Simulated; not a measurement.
**Find the missing element**

Cell vectors (Å):

```
 1.9676  1.1360  6.5897
-1.9676  1.1360  6.5897
 0.0000 -2.2720  6.5897
```

```csv
atom,a,b,c
Na,0.0000,0.0000,0.0000
Y,0.5000,0.5000,0.5000
X,0.2426,0.2426,0.2426
X,0.7574,0.7574,0.7574
```

Level of theory: PBEsol, all-electron LAPW, scalar-relativistic. k mesh 6×6×6, strains of ±0.005, fixed occupations.

Elastic constants of a crystal by Kohn-Sham DFT: slopes of the stress over finite engineering strains of the given cell, Voigt indices, Cartesian axes as in the cell vectors.

```csv
index,elastic (GPa)
11,111.3
12,29.1
13,24.9
14,5.4
33,68.5
44,26.5
```

**Question.** All X atoms are one element. Which one was computed?

**Answer.** S; the crystal is NaYS2 (R-3m).

Cost: the PBEsol elastic-constant run behind this (4 atoms in its input) took 6.6 min on 2 threads of AMD EPYC 7R43 (Zen 3), with a peak memory of 0.61 GiB. The host was shared, and the program was a development build.
